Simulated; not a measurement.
## NiSb on a mismatched substrate

Theory: DFT PBEsol, scalar-relativistic, plane waves, PAW. Settings: 420 eV cutoff, 18×18×10 k-mesh, Gaussian smearing of 0.10 eV, no spin polarisation.

The relaxed crystal:

```yaml
crystal:
  lattice:
    - [3.91594, 0.00000, 0.00000]
    - [-1.95797, 3.39130, 0.00000]
    - [0.00000, 0.00000, 5.07030]
  atoms:
    - { symbol: Ni, position: [0.00000, 0.00000, 0.00000] }
    - { symbol: Ni, position: [0.00000, 0.00000, 0.50000] }
    - { symbol: Sb, position: [0.33333, 0.66667, 0.25000] }
    - { symbol: Sb, position: [0.66667, 0.33333, 0.75000] }
```

The a-b plane is strained alike in both directions, as on a substrate, while c and the atoms relax within the symmetry that the strain leaves. Stress is positive in compression; energies are free energies at the smearing used, per atom. In a metal the modulus and the response of c depend on the k mesh and the smearing, and in simple metals such as Al they can be off by tens of per cent.

| strain (%) | c (Å) | σ in plane (GPa) | ΔE (meV/atom) |
| --- | --- | --- | --- |
| -3.0 | 5.2121 | 7.56 | 22.89 |
| -2.0 | 5.1617 | 4.88 | 9.88 |
| -1.0 | 5.1157 | 2.31 | 2.36 |
| +0.0 | 5.0703 | -0.01 | 0.00 |
| +1.0 | 5.0267 | -2.11 | 2.27 |
| +2.0 | 4.9847 | -4.06 | 8.78 |
| +3.0 | 4.9466 | -5.92 | 19.33 |

Get the biaxial modulus twice, from the stresses and from the energies of the innermost pair.

From stress: M = −Δσ/Δε = (2.31 − (-2.11)) / 0.020 = 221 GPa. Two in-plane directions each store σε/2, so the energy density is Mε²: M = (mean ΔE)/(V ε²) = 2.32 meV / (16.834 Å³ × 0.010²) × 0.16022 GPa Å³/meV = 220 GPa. The two agree.

How well does Mε², with M from the stresses, predict the outermost points?

20.9 meV predicted against 22.9 computed at -3.0 %; 20.9 meV predicted against 19.3 computed at +3.0 %. Compression costs more than stretching, the usual sign of bonds that stiffen as they shorten.

How does c respond, and up to what thickness can a film with 1 % or 2 % misfit stay coherent on a thick substrate?

c answers with ε_c = −0.88 ε. In an isotropic solid that ratio is 2ν/(1 − ν), so ν = r/(2 + r) = 0.30. A film of thickness h stores Mε²h per area, 22.1 mJ/m² per nm at 1 %. The Matthews–Blakeslee balance for pure edge misfit dislocations, h = b/(8πf(1 + ν)) × (ln(h/b) + 1), with b taken as the in-plane vector a = 3.92 Å, solved by iteration, gives 4.0 nm at f = 1 % and 1.3 nm at 2 %. This is an isotropic estimate in which the moduli cancel; the real Burgers vector, glide system, anisotropy and slow kinetics can shift it by a factor of a few, mostly upward.

Wall-clock times with 4 atoms in the input, where recorded: PBEsol single point, 22 s on one thread of Intel Xeon Platinum 8488C (Sapphire Rapids); PBEsol cell relaxation (6 runs), 2.3 to 2.6 min each on one thread of Arm Neoverse V1. Launch command: `dft run input.yaml --threads 1 --pin off --max-ram 2560MiB --backend cpu --events-out ev --progress --plain --runs-dir out`. The times give a sense of scale, and aren't a controlled comparison. The hosts were shared, and the program was a development build.
